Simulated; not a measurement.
HfPbO3:

```
Pb Hf O
1.0
     4.15548    0.00000    0.00000
     0.00000    4.15548    0.00000
     0.00000    0.00000    4.15548
Pb Hf O
1 1 3
Direct
  0.00000 0.00000 0.00000
  0.50000 0.50000 0.50000
  0.50000 0.50000 0.00000
  0.50000 0.00000 0.50000
  0.00000 0.50000 0.50000
```

The cell comes from a database or a generator and needn't be the stable form of this composition.

Base run:

* Program: an electronic-structure code
* Functional: PBEsol
* Potentials or basis: all-electron LAPW, scalar-relativistic
* Cutoff: 397 eV
* Density cutoff: 1588 eV
* Basis error allowed: 0.002 eV/atom
* k mesh: 7 × 7 × 7
* Occupations: fermi-dirac, width 0.05 eV
* Spin: no spin polarisation

Its results: band gap on the k mesh 2.62 eV, indirect (least direct gap 2.73 eV); pressure -4.4 GPa.

The run is repeated on the same cell with these changes: functional from PBEsol to LDA. What comes out?

Band gap on the k mesh 2.59 eV, indirect (least direct gap 2.72 eV); pressure -8.7 GPa.

LDA binds more tightly than PBEsol, so the same cell stands under less pressure.

Caveats: spin-orbit coupling is left out, which as a rule narrows the gap of such compounds by several tenths of an eV; the mesh misses the band edges, which the band path finds closer together.

Not every run made on this cell is shown here.

Wall times with 5 atoms in the input: LDA band structure, 22 s; PBEsol band structure, 24 s. They ran on 4 threads of Arm Neoverse V2. Launch command: `dft run input.yaml --threads 4 --pin off --max-ram 12288MiB --backend cpu --events-out ev --progress --plain --runs-dir out`. Each time covers all that its run computed. The hosts were shared, so the times are rough. The program was a development build.
